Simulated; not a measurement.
**Calculated with an electronic-structure code: HfV2, single run**

The command:

```bash
dft run input.yaml --threads 1 --pin off --max-ram 2560MiB --backend cpu --events-out ev --progress --plain --runs-dir out
```

Input:

```yaml
crystal:
  lattice:
    - [0.0, 3.658181, 3.658181]
    - [3.658181, 0.0, 3.658181]
    - [3.658181, 3.658181, 0.0]
  atoms:
    - { symbol: V, position: [0.625, 0.625, 0.625] }
    - { symbol: V, position: [0.125, 0.625, 0.625] }
    - { symbol: V, position: [0.625, 0.625, 0.125] }
    - { symbol: V, position: [0.625, 0.125, 0.625] }
    - { symbol: Hf, position: [0.0, 0.0, 0.0] }
    - { symbol: Hf, position: [0.25, 0.25, 0.25] }
  symmetry: { tolerance: 0.0003 }
kpoints:
  mp_grid: { grid: [4, 4, 4], shift: [0, 0, 0] }
magnetization:
  spin_polarized: false
scf:
  occupations: { method: fermi_dirac, width: 0.01 }
hamiltonian:
  pseudopotentials: { kind: paw }
  xc: pbe
basis:
  ecutwfc: 420
output:
  forces: true
  stress: true
  eigenvalues: true
```

Origin of the cell: a database entry, scaled a little.

Output (shortened):

```
SCF iter   1: F=—  HF=-43092.138509 eV  Δρ=4.97e-3  dr2=1.22e-2  defer=1
SCF iter   2: F=—  HF=-43092.137730 eV  Δρ=2.84e-3  dr2=5.36e-3  defer=25
SCF iter   3: F=—  HF=-43092.137298 eV  Δρ=1.01e-3  dr2=1.34e-3  defer=25
SCF iter   4: F=—  HF=-43092.137163 eV  Δρ=2.62e-4  dr2=5.34e-5  defer=25
SCF iter   5: F=—  HF=-43092.137176 eV  Δρ=6.99e-5  dr2=3.46e-6  defer=25
SCF iter   6: F=—  HF=-43092.137174 eV  Δρ=2.47e-5  dr2=3.23e-7  defer=25
SCF iter   7: F=-43092.137174 eV  HF=-43092.137174 eV  Δρ=1.03e-5  dr2=6.96e-8
SCF 1 converged in 7 iterations: F = -43092.137174 eV  dr2 = 6.96e-8
SCF converged after 7 iterations
Free energy (F): -43092.137174 eV
Harris-Foulkes:  -43092.137174 eV  (|F-HF|=2.19e-8)
Internal energy: -43092.125325 eV  (E = F + TS)
E sigma→0 (E₀):  -43092.131249 eV
Entropy (-TS):   -0.011849 eV (-1.975 meV/atom)
Fermi energy:    17.821656 eV
--- Per-component energies (eV) ---
  E_band       = -489.166701
  E_kinetic    = 2195.018967
  E_local      = -13871.445617  (includes V_loc(G=0)·N_el)
  E_nonlocal   = -2667.633021
  E_hartree    = 6499.325274
  E_xc         = -1122.019658
  E_vxc        = -1193.958417  (∫ρ·V_xc dr)
  E_paw        = -18308.138096  (= ΣΔE_a)
  E_vpaw       = 2050.171059  (= ΣTr[D̂ρ^β])
  E_aug_tail   = 0.001063  (compensation charges beyond the density's cutoff)
  E_ewald      = -15817.234236
  E_smearing   = -0.011849  (= −TS)
  Σ components = -43092.137174   (vs F -43092.137174, Δ=0.00e0)
--- Forces (eV/Å), atoms counted from 1 ---
  atom   1  V      0.000000    -0.000000     0.000000
  atom   2  V      0.000000     0.000000     0.000000
  atom   3  V      0.000000     0.000000     0.000000
  atom   4  V      0.000000     0.000000    -0.000000
  atom   5  Hf     0.000000     0.000000     0.000000
  atom   6  Hf    -0.000000     0.000000     0.000000
  max |Σ_I F_I| component: 1.16e-18 eV/Å
--- Stress (GPa, compression-positive) ---
       -0.218823       0.000000       0.000000
        0.000000      -0.218823      -0.000000
        0.000000      -0.000000      -0.218823
  P = ⅓ Tr σ = -0.2188 GPa (-2.188 kbar)
```

Caveats: no spin polarisation, so a magnetic state may lie lower; no spin-orbit coupling, though heavy elements are present; the k mesh is coarse if the cell is a metal.

Time: 2 s of wall time on 1 CPU thread(s) of a shared host, from the program's own first density.
